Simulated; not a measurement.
# InGaP2: biaxial strain in the a-b plane

One table from this session's results is given with a row withheld; the runs are named, their logs left out.

Program: an electronic-structure code. Level of theory: DFT PBEsol, scalar-relativistic, plane waves, PAW. These are calculated values, not measurements.

2 further runs of the same task are left out: 2 set aside as unsound or not needed.

## The system as given

Symmetry: R3m, No. 160, trigonal system. The conventional cell has a = 3.999 Å, b = 3.999 Å, c = 19.686 Å, α = 90.00°, β = 90.00°, γ = 120.00°. In (site symmetry 3m) is surrounded by 4 P at 2.49 to 2.54 Å. Around Ga (site symmetry 3m) lie 4 P at 2.35 to 2.42 Å. P (site symmetry 3m) is surrounded by 1 Ga at 2.35 Å and 3 In at 2.49 Å. P (site symmetry 3m) is surrounded by 3 Ga at 2.42 Å and 1 In at 2.54 Å.

Coordinates:

```
In Ga P
1.0
     3.99900    0.00000    0.00000
    -1.99950    3.46324    0.00000
     0.00000    0.00000   19.68561
In Ga P
3 3 6
Direct
  0.33333 0.66667 0.16595
  0.00000 0.00000 0.49929
  0.66667 0.33333 0.83262
  0.66667 0.33333 0.33327
  0.33333 0.66667 0.66660
  0.00000 0.00000 0.99994
  0.66667 0.33333 0.21397
  0.33333 0.66667 0.03681
  0.33333 0.66667 0.54730
  0.00000 0.00000 0.37014
  0.00000 0.00000 0.88064
  0.66667 0.33333 0.70347
```

It goes back to an entry of the Materials Project, which need not be the stable form.

The first run:

File input.yaml:

```yaml
crystal:
  lattice:
    - [3.998999887, 0.0, 0.0]
    - [-1.9994999435, 3.4632354918, 0.0]
    - [0.0, 0.0, 19.6856060169]
  atoms:
    - { symbol: In, position: [0.3333333333, 0.6666666667, 0.1659540408] }
    - { symbol: In, position: [0.0, 0.0, 0.4992873742] }
    - { symbol: In, position: [0.6666666667, 0.3333333333, 0.8326207075] }
    - { symbol: Ga, position: [0.6666666667, 0.3333333333, 0.3332693841] }
    - { symbol: Ga, position: [0.3333333333, 0.6666666667, 0.6666027175] }
    - { symbol: Ga, position: [0.0, 0.0, 0.9999360508] }
    - { symbol: P, position: [0.6666666667, 0.3333333333, 0.2139701935] }
    - { symbol: P, position: [0.3333333333, 0.6666666667, 0.0368073815] }
    - { symbol: P, position: [0.3333333333, 0.6666666667, 0.5473035268] }
    - { symbol: P, position: [0.0, 0.0, 0.3701407148] }
    - { symbol: P, position: [0.0, 0.0, 0.8806368602] }
    - { symbol: P, position: [0.6666666667, 0.3333333333, 0.7034740482] }
basis:
  ecutwfc: 420
kpoints:
  mp_grid: { grid: [12, 12, 2] }
hamiltonian:
  xc: pbesol
scf:
  occupations: { method: gaussian, width: 0.02 }
output:
  forces: true
  stress: true
  eigenvalues: true
```

Run with:

```sh
$ dft run input.yaml --threads 1 --pin off --max-ram 2560MiB --backend cpu --events-out ev --progress --plain --runs-dir out
```

Steps of the session up to this table: The unstrained reference; Band edges over the zone; Strain -1.0 %; The gap over the whole zone at -1.0 %; The cell strained by +1.0 %; The gap over the whole zone at +1.0 %; Strain -2.0 %; The gap over the whole zone at -2.0 %; The cell strained by +2.0 %; Seeking the band edges at +2.0 %; At -3.0 %; Seeking the band edges at -3.0 %; The cell strained by +3.0 %; Band edges over the zone at +3.0 %.

One of the session's tables, all rows but one given; the rest of the session is left out.

Lengths are those of the vectors of the cell that was run; stresses in GPa:

```
strain (%)  ΔE (meV/atom)  a (Å)  b (Å)   c (Å)  gap (eV)
      -3.0           20.9  3.879  3.879  20.014      0.75
      -2.0            9.1  3.919  3.919  19.901      0.74
      -1.0              ?      ?      ?       ?         ?
      +0.0            0.0  3.999  3.999  19.686      0.66
      +1.0            2.2  4.039  4.039  19.581      0.60
      +2.0            8.4  4.079  4.079  19.479      0.55
      +3.0           18.6  4.119  4.119  19.381      0.48
```

Q: Estimate the row for strain (%) = -1.0 from the others.

Worked estimate for «ΔE (meV/atom)». A straight line through the neighbours (-2.0, 9.1) and (0.0, 0.0) gives 9.1 + (0.0 − 9.1) × (-1.0 + 2.0) / (0.0 + 2.0) = 4.5; a parabola fitted to 4 rows on both sides gives 2.2.

**Answer.** ΔE (meV/atom): 2.2; a (Å): 3.959; b (Å): 3.959; c (Å): 19.791; gap (eV): 0.71. In «ΔE (meV/atom)» the line misses by +2.3 and the parabola by 0.0.

ΔE is over the unstrained cell. Stress in GPa, positive in compression, on the Cartesian axes of the input. Gaps are Kohn-Sham gaps over the whole zone.

Caveats from the session: The gap runs from 0.75 eV at -3.0 % through 0.66 to 0.48 eV at +3.0 %.

Run times: 15 timed runs behind this (inputs of 4 to 12 atoms) took 22 s to 2.8 min of wall time each (median 98 s), on one thread of AMD EPYC 9R45 (Zen 5) or Arm Neoverse V2. Of these: PBEsol single point (12 atoms), 22 s; PBEsol cell relaxation (7 runs, 4 to 12 atoms), 1.8 to 2.8 min each. This isn't a like-for-like benchmark. The hosts were shared, and the program was a development build.
